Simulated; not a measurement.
EuCo2P2:

```
Eu Co P
1.0
    -1.89076    1.89076    5.43496
     1.89076   -1.89076    5.43496
     1.89076    1.89076   -5.43496
Eu Co P
1 2 2
Direct
  0.00000 0.00000 0.00000
  0.25000 0.75000 0.50000
  0.75000 0.25000 0.50000
  0.35210 0.35210 0.00000
  0.64790 0.64790 0.00000
```

The cell is a database's computed one.

- Program: an electronic-structure code
- Task: relaxation of cell and atoms
- Functional: PBEsol
- Potentials or basis: built-in PAW
- Cutoff: 420 eV (not typed: the program's choice for these potentials)
- k mesh: 10 × 10 × 10
- Occupations: fermi-dirac, width 0.05 eV
- Spin: collinear spin, ferromagnetic start
- Starting moments: [7.0, 2.0, 2.0, 0.0, 0.0] μB

At the start: volume 15.54 Å³/atom.

Question: Where does the relaxation end?

Answer: It ends after 11 steps and the volume is 14.00 Å³/atom (-10.0 %); space group I4/mmm (No. 139, to 0.05 Å); moment 7.89 μB per cell.

The path:
```csv
step,energy change (eV),largest force (eV/Å),volume (Å³)
1,0.0000,0.4208,77.72
2,-0.1115,0.0710,71.85
3,-0.1137,0.0547,72.16
4,-0.1185,0.0232,72.15
5,-0.1417,0.1060,70.99
6,-0.1470,0.0052,70.32
7,-0.1488,0.0089,69.99
8,-0.1488,0.0015,70.00
9,-0.1460,0.0021,70.00
10,-0.1460,0.0001,69.98
11,-0.1460,0.0001,69.98
```

Final structure:
```
Eu Co P
1.0
    -1.90171    1.90171    4.83725
     1.90171   -1.90171    4.83725
     1.90171    1.90171   -4.83725
Eu Co P
1 2 2
Direct
  0.00000 0.00000 0.00000
  0.25000 0.75000 0.50000
  0.75000 0.25000 0.50000
  0.36732 0.36732 0.00000
  0.63268 0.63268 0.00000
```

Caveat: the plane-wave basis is chosen anew once the cell has moved, so the energies of steps on either side of that aren't comparable; without U or exact exchange the f levels are misplaced, which can close gaps and shift moments and volumes; the PAW data sets come from PBE, with cores solved anew for the run's functional, which leaves a small shift of forces and pressure.

The PBEsol cell relaxation behind this (5 atoms in its input) took 13 min of wall time on 2 threads of AMD EPYC (Zen 3), with a peak memory of 1 GiB. The command was `dft run input.yaml --threads 2 --pin off --max-ram 5632MiB --backend cpu --events-out ev --progress --plain --runs-dir out`. The host was shared, and the program was a development build.
